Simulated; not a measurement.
Crystal: Ti2Te2P.

```
CELL_PARAMETERS angstrom
1.82518 1.05377 9.94446
-1.82518 1.05377 9.94446
0.00000 -2.10754 9.94446
ATOMIC_POSITIONS crystal
Te 0.77175 0.77175 0.77175
Te 0.22825 0.22825 0.22825
Ti 0.37784 0.37784 0.37784
Ti 0.62216 0.62216 0.62216
P 0.00000 0.00000 0.00000
```

The cell is a database's computed one.

Base run:

| Item | Value |
| --- | --- |
| Program | unnamed code |
| Functional | PBEsol |
| Potentials or basis | built-in PAW |
| Cutoff | 420 eV (not typed: the program's choice for these potentials) |
| k mesh | 6 × 6 × 6 |
| Occupations | fermi-dirac, width 0.05 eV |
| Spin | no spin polarisation |
| Hubbard terms | Ti d U = 6 eV |

Its results: band gap on the k mesh none (metal or under the smearing width); pressure 1.9 GPa; largest force 0.312 eV/Å.

Q: After a change of settings the same cell gave: band gap on the k mesh none (metal or under the smearing width); pressure -0.9 GPa; largest force 0.031 eV/Å. Which change was it?
A. hubbard terms from Ti d U = 6 eV to Ti d U = 4 eV
B. hubbard terms from Ti d U = 6 eV to none; hubbard projectors from ortho-atomic (the default) to none
C. hubbard terms from Ti d U = 6 eV to Ti d U = 3 eV
D. functional from PBEsol to PBE; hubbard terms from Ti d U = 6 eV to none; hubbard projectors from ortho-atomic (the default) to none

A: C.

Caveats: U without spin polarisation on a metal has little footing; the PAW data sets come from PBE, with cores solved anew for the run's functional, which leaves a small shift of forces and pressure; the U is typed as a test and isn't derived for this compound.

Wall times with 5 atoms in the input: PBEsol single point, 6.7 s; PBE single point, 6.8 s; PBEsol+U single point (6 runs), 8.7 to 14 s each. They ran on 2 threads of Arm Neoverse V1. Launch command: `dft run input.yaml --threads 2 --pin off --max-ram 5632MiB --backend cpu --events-out ev --progress --plain --runs-dir out`. The times give a sense of scale, and aren't a controlled comparison. The hosts were shared with other jobs. The program was a development build.
